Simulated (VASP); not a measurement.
Runs of VASP 6.6.1 on TlCl. Symmetry: Pm-3m, No. 221, cubic system. Conventional cell: a = 3.834 Å, b = 3.834 Å, c = 3.834 Å, α = 90.00°, β = 90.00°, γ = 90.00°. Tl (site symmetry m-3m) is surrounded by 8 Cl at 3.32 Å. Cl (site symmetry m-3m) has 8 Tl at 3.32 Å as nearest neighbours. 

| task | level | potentials or basis | spin | k mesh | cutoff (eV) | smearing | grid for exact exchange (PRECFOCK) | exchange at q = 0 | ladder | other keys | gap on the mesh (eV) | pressure (GPa) |
| --- | --- | --- | --- | --- | --- | --- | --- | --- | --- | --- | --- | --- |
| band structure | r2SCAN0 | VASP PAW PBE potentials, release 64 (Tl_d, Cl) | off | 4 × 4 × 4 | 520 | fermi-dirac 0.05 eV | Fast | default | - | - | (a) | 0.1 |
| single point | PBEsol | VASP PAW PBE potentials, release 64 (Tl_d, Cl) | off | 7 × 7 × 7 | 520 | fermi-dirac 0.05 eV | - | - | free | - | 2.42 | -1.4 |
| band structure | r2SCAN | VASP PAW PBE potentials, release 64 (Tl_d, Cl) | SOC, no magnetisation | 5 × 5 × 5 | 520 | fermi-dirac 0.05 eV | - | - | - | - | - | -0.1 |
| band structure | LDA | VASP PAW LDA potentials, release 64 (Tl_d, Cl) | off | 8 × 8 × 8 | 520 | gaussian 0.02 eV | - | - | free | - | (b) | - |

Alike in all rows: cell as given.

Q: Fill in the values left out.

A: (a) 3.83; (b) 1.84.

Caveats: the PAW data sets were made with another functional, which shifts forces and pressure a little (some runs); spin-orbit coupling is left out, which as a rule narrows the gap of such compounds by several tenths of an eV (some runs); an unscreened hybrid on a path of extra k points without a Coulomb cutoff has errors near the mesh points, so the bands along the path aren't reliable (some runs); an odd mesh through Γ misses points on the zone boundary, where band edges often lie (some runs).

A k mesh can miss the band edges, and rows without SOC leave out spin-orbit coupling on Tl.

Wall times with 2 atoms in the input: PBEsol single point, 8.9 s; LDA band structure, 53 s; r2SCAN0 band structure, 8.1 min; r2SCAN band structure with spin-orbit coupling, 8.5 min. They ran on one MPI rank of various Intel Xeon processors. Launch command of the longest: `mpirun -np 1 vasp_ncl > vasp.out`. This isn't a like-for-like benchmark. The hosts were shared, so the times are rough.
